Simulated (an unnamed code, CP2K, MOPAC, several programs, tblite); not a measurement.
Energy against volume for a 5-atom cell of RbPbCl3 (Pm-3m) from a materials database, at fixed shape and fractional coordinates, computed by several methods (PBE and r2SCAN, where shown, with plane waves in the unnamed code); the cell shown is that of r2SCAN+rVV10. The symmetry is Pm-3m (No. 221, cubic); conventional cell a = 5.618 Å, 35.45 Å³ an atom. Around Rb lie 12 Cl at 3.97 Å; around Pb lie 6 Cl at 2.81 Å; around Cl lie 2 Pb at 2.81 Å and 4 Rb at 3.97 Å. Spin-unpolarised throughout; all numbers are computed. Energies count from each curve's lowest point; fits are third-order Birch-Murnaghan.

```cif
data_structure
_symmetry_space_group_name_H-M 'P 1'
_symmetry_Int_Tables_number 1
_cell_length_a 5.6175
_cell_length_b 5.6175
_cell_length_c 5.6175
_cell_angle_alpha 90.000
_cell_angle_beta 90.000
_cell_angle_gamma 90.000
_cell_volume 177.27
loop_
_atom_site_label
_atom_site_type_symbol
_atom_site_fract_x
_atom_site_fract_y
_atom_site_fract_z
_atom_site_occupancy
Rb1 Rb 0.50000 0.50000 0.50000 1
Pb1 Pb 0.00000 0.00000 0.00000 1
Cl1 Cl 0.50000 0.00000 0.00000 1
Cl2 Cl 0.00000 0.50000 0.00000 1
Cl3 Cl 0.00000 0.00000 0.50000 1
```

PM7 (MOPAC), on the shape of the cell shown, as a cluster of 40 atoms at the zone centre:

| V (Å³/atom) | E (meV/atom) |
| --- | --- |
| 31.199 | 42.51 |
| 33.326 | 7.59 |
| 35.454 | 0.00 |
| 37.581 | 3.22 |
| 39.708 | 27.24 |

The points scatter about a smooth fit, so no fit is quoted.

PBE/DZVP (CP2K), on the shape of the cell shown:
```csv
V (Å³/atom),E (meV/atom)
31.199,93.13
33.326,34.82
35.454,6.49
37.581,0.00
39.708,9.42
```
V₀ = 37.28 Å³ an atom and B₀ = 22 GPa.

light PBE (260 eV, its own mesh), on the shape of the cell shown:
```csv
V (Å³/atom),E (meV/atom)
32.617,93.62
34.036,51.52
35.454,26.61
36.872,15.95
38.290,6.86
39.708,0.00
```
The lowest point is an end point, so the minimum isn't bracketed.

Question: PBE/SZV (CP2K), on the shape of the cell shown, gives
```csv
V (Å³/atom),E (meV/atom)
31.199,134.29
33.326,54.72
35.454,13.51
37.581,0.00
39.708,6.67
```
What equilibrium volume and bulk modulus follow?

Answer: V₀ = 37.84 Å³ an atom and B₀ = 26 GPa.

GFN2-xTB (tblite), on the shape of the cell shown, as a cluster of 40 atoms at the zone centre:
```tsv
V (Å³/atom)	E (meV/atom)
31.199	68.65
33.326	9.52
35.454	0.00
37.581	7.18
39.708	26.59
```
The points scatter about a smooth fit, so no fit is quoted.

Wall-clock times: PBE single point in the unnamed code (6 runs, 5 atoms), 0.59 to 0.82 s each on 2 threads. They ran on Arm Neoverse V1. Each time covers all that its run computed. The hosts were shared, and the unnamed code was a development build.
